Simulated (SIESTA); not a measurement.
SnPt:

```
Pt Sn
1.0
     4.10140    0.00000    0.00000
    -2.05070    3.55192    0.00000
     0.00000    0.00000    5.44050
Pt Sn
2 2
Direct
  0.00000 0.00000 0.50000
  0.00000 0.00000 0.00000
  0.66667 0.33333 0.75000
  0.33333 0.66667 0.25000
```

* Program: SIESTA 5.4.2
* Task: single point
* Functional: PBEsol
* Potentials or basis: PseudoDojo 0.4 standard (PBEsol files)
* Basis: DZP (energy shift 0.003 Ry; two zetas on semicore shells)
* Grid cutoff: 800 Ry
* Energy shift: 0.003 Ry
* k mesh: 8 × 8 × 5
* Occupations: fermi-dirac, width 0.05 eV
* Spin: no spin polarisation

On this cell: pressure 3.9 GPa; largest force under 0.003 eV/Å; band gap on the k mesh none (metal or under the smearing width).

The same run follows on a disturbed copy (atoms moved at random, drawn with an rms of 0.05 Å):

```xyz
4
Lattice="4.1014 0.0000 0.0000 -2.0507 3.5519 0.0000 0.0000 0.0000 5.4405" Properties=species:S:1:pos:R:3 pbc="T T T"
Pt   -0.0266    0.0179    2.7687
Pt    0.0000    0.0012   -0.0064
Sn    1.9898    1.1461    4.1438
Sn   -0.0228    2.3977    1.3759
```

What does the disturbed cell give?

The energy (extrapolated to zero smearing) moves by +15.8 meV/atom; pressure 4.4 GPa; largest force 1.105 eV/Å; band gap on the k mesh none (metal or under the smearing width).

Forces on the atoms (eV/Å):
```
Pt  -0.210 -0.158 -0.812
Pt  -0.436 -0.143  1.005
Sn   0.594  0.544 -0.383
Sn   0.051 -0.243  0.190
```

Stress tensor (GPa, compression positive):
```
 6.13  1.06 -0.15
 1.06  2.96 -0.21
-0.15 -0.21  4.00
```

Caveats: short orbitals over semicore shells can move pressures by several GPa; the basis of atomic orbitals isn't converged, which shifts pressures, moduli and gaps.

Of two timed runs behind this (PBEsol single point; inputs of 4 atoms), the shorter needed 2.4 min of wall time and the longer 2.5 min, on one thread of Arm Neoverse V1. Launch command of the longer: `siesta SnPt.fdf > SnPt.out 2>&1`. The hosts were shared with other jobs.
